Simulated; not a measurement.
**Time against size: PBE, supercells of HfO2, on 1 × H100**

Program: an electronic-structure code. No other job shared the machine, and each run was timed once from launch to exit. Hardware: a node with eight NVIDIA H100 80GB cards and 96 AMD EPYC 7R13 cores. Times and memory are rounded to two significant figures, and ratios are formed from the unrounded values. A row is a single run, so small differences between rows aren't established. System services beside the runs took up to 2 cores (rounded up). Precision is the program's default, which can work at lower precision in parts of a run. Card memory is the largest of readings taken every 0.4 s, so short peaks can be missed, and it isn't given for runs under about 3 s. It shows what a run took, which needn't be the least that it can run in: the program holds more work at once where threads and free memory allow.

The smallest member is HfO2 (P2_1/c), atoms displaced at random by about 0.04 Å along each cell vector. Its input:

```yaml
crystal:
  lattice:
    - [5.094175, 0.000000, 0.000000]
    - [0.000000, 5.150645, 0.000000]
    - [-0.876169, 0.000000, 5.202953]
  atoms:
    - { symbol: Hf, position: [0.294496, 0.452917, 0.710901] }
    - { symbol: Hf, position: [0.725015, 0.964551, 0.781463] }
    - { symbol: Hf, position: [0.720607, 0.536099, 0.283946] }
    - { symbol: Hf, position: [0.269510, 0.037955, 0.205733] }
    - { symbol: O, position: [0.440878, 0.745803, 0.974427] }
    - { symbol: O, position: [0.526892, 0.251773, 0.518451] }
    - { symbol: O, position: [0.546165, 0.259558, 0.023165] }
    - { symbol: O, position: [0.448413, 0.750838, 0.480031] }
    - { symbol: O, position: [0.056289, 0.341969, 0.336659] }
    - { symbol: O, position: [0.930017, 0.830908, 0.155407] }
    - { symbol: O, position: [0.929703, 0.672991, 0.626192] }
    - { symbol: O, position: [0.066525, 0.166993, 0.841980] }
kpoints:
  mp_grid: { grid: [1, 1, 1] }
hamiltonian:
  xc: pbe
  pseudopotentials: { paw: { folder: soft_1 } }
scf:
  occupations: { method: fixed }
output: { forces: true }
```

The program chose a cutoff of 420 eV. The folder soft_1 holds one of the program's own sets of PAW files, generated with PBE and used with every functional where the input names it.

Command, without the flags for output files and display:

```bash
dft run input.yaml --backend cuda --devices 1
```

| atoms | electrons | k mesh | k points | plane waves | dense FFT grid | bands at the start | SCF iterations | threads | wall time | SCF clock | outside it | host memory (GiB) | fullest card (GiB) |
| --- | --- | --- | --- | --- | --- | --- | --- | --- | --- | --- | --- | --- | --- |
| 12 | 152 | 1×1×1 | 1 | 2677 | 36×36×36 | 92 | 12 | 48 | 1.7 s | 0.18 s | 1.5 s | 1.0 |  |
| 24 | 304 | 1×1×1 | 1 | 5353 | 72×36×36 | 183 | 12 | 48 | 1.8 s | 0.23 s | 1.6 s | 1.1 |  |
| 48 | 608 | 1×1×1 | 1 | 10683 | 72×72×36 | 365 | 12 | 48 | 2.1 s | 0.37 s | 1.7 s | 1.1 |  |
| 144 | 1824 | 1×1×1 | 1 | 32061 | 108×72×72 | 1095 | 12 | 48 | 2.6 s | 0.90 s | 1.7 s | 1.4 |  |
| 216 | 2736 | 1×1×1 | 1 | 48105 | 108×108×72 | 1642 | 12 | 48 | 3.4 s | 1.7 s | 1.8 s | 1.6 | 9.4 |
| 324 | 4104 | 1×1×1 | 1 | 72085 | 108×108×108 | 2463 | 13 | 48 | 5.6 s | 3.8 s | 1.8 s | 1.8 | 17 |

The SCF clock is the program's own. It runs from the start of the first SCF loop to the final result and holds forces, stress, later SCFs and response steps. Outside it lie start-up, exit and the set-up ahead of the first loop, which depends on the cell and the method.

Runs at Γ alone can use real arithmetic, which is cheaper than at other k points.

One k point is too coarse a mesh for the properties of small cells; the series shows cost alone.

Of the smallest member's 1.7 s, 1.5 s lies outside the SCF clock, so the wall time grows less with size than the clocked work: from 12 to 324 atoms the wall time changes by a factor of 3.4, and the time on the SCF clock by 22. The smallest member has under 2 s on the SCF clock, so these factors are rough.

Question: How long does the member with 576 atoms take (1×1×1 mesh, 1 k point, 128123 plane waves, 4378 bands)?

Answer: 17 s, in 13 SCF iterations, with 2.5 GiB of host memory and 49 GiB on the fullest card. Of the wall time 15 s is on the SCF clock and 2.0 s outside.
